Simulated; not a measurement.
A run of the program is set up as follows.

input.yaml

```yaml
crystal:
  lattice:
    - [1.4021288975, 0.8095194964, 6.9742947559]
    - [-1.4021288975, 0.8095194964, 6.9742947559]
    - [0.0, -1.6190389928, 6.9742947559]
  atoms:
    - { symbol: Ni, position: [0.0, 0.0, 0.0], spin: 1.0 }
    - { symbol: O, position: [0.378789, 0.378789, 0.378789] }
    - { symbol: O, position: [0.621211, 0.621211, 0.621211] }
hamiltonian:
  xc: pbe
  pseudopotentials: { kind: paw }
magnetization:
  spin_polarized: true
kpoints:
  mp_grid: { grid: [11, 11, 11] }
scf:
  occupations: { method: fermi_dirac, width: 0.05 }
output:
  forces: true
  stress: true
  eigenvalues: true
```

Potentials or basis: built-in PAW.

Run with:

```bash
$ dft run input.yaml --threads 2 --pin off --max-ram 5120MiB --backend cpu --events-out ev --progress --plain --runs-dir out
```

Task: Predict the largest force.

Result: 0.029 eV/Å.

Task: Predict the band gap on the k mesh.

Result: 1.32 eV, indirect (least direct gap 1.58 eV).

Stress tensor (GPa, compression positive):
```
 1.39  0.00  0.00
 0.00  1.39  0.00
 0.00  0.00 -0.21
```

Caveat: odd divisions of the mesh miss points on the zone boundary, where band edges often lie, so the gap on the mesh can be too wide; the pressure holds a Pulay correction of +0.6 GPa for the finite cutoff; the starting moments weren't kept. A k mesh can miss the band edges.
